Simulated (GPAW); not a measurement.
Crystal: CoH.

```xyz
2
Lattice="0.0000 1.8430 1.8430 1.8430 0.0000 1.8430 1.8430 1.8430 0.0000" Properties=species:S:1:pos:R:3 pbc="T T T"
Co    0.0000    0.0000    0.0000
H     1.8430    1.8430    1.8430
```

The cell comes from a database or a generator and needn't be the stable form of this composition.

- Program: GPAW 26.7.0
- Task: single point
- Functional: PBE
- Potentials or basis: GPAW PAW data sets (gpaw-data 1.2.1)
- Cutoff: 600 eV
- Basis: pw
- k mesh: 12 × 12 × 12
- Occupations: fermi-dirac, width 0.05 eV
- Spin: collinear spin, ferromagnetic start
- Starting moments: [2.0, 0.0] μB

On this cell: pressure 3.0 GPa; largest force zero by symmetry; net moment 1.17 μB per cell; site moments Co +1.23; H -0.01 μB; band gap on the k mesh none (metal or under the smearing width).

The same run follows on a disturbed copy (atoms moved at random, drawn with an rms of 0.05 Å):

```
CELL_PARAMETERS angstrom
0.00000 1.84296 1.84296
1.84296 0.00000 1.84296
1.84296 1.84296 0.00000
ATOMIC_POSITIONS crystal
Co 0.01311 0.99028 0.98478
H 0.50611 0.50795 0.50330
```

Q: What changes?

A: The energy (extrapolated to zero smearing) moves by +2.5 meV/atom; pressure 3.3 GPa; largest force 0.141 eV/Å; net moment 1.17 μB per cell; site moments Co +1.23; H -0.01 μB; band gap on the k mesh none (metal or under the smearing width).

Forces in eV/Å, atoms in the order of the input:
```
Co   0.131  0.039  0.036
H   -0.131 -0.039 -0.036
```

Stress tensor (GPa, compression positive):
```
 3.83 -0.04 -0.04
-0.04  3.03 -0.01
-0.04 -0.01  3.02
```

Timing: of two timed runs behind this (PBE single point; inputs of 2 atoms), the shorter took 24 s of wall time and the longer 4.4 min, on one thread of Arm Neoverse V1. The hosts were shared with other jobs, which can slow a run.
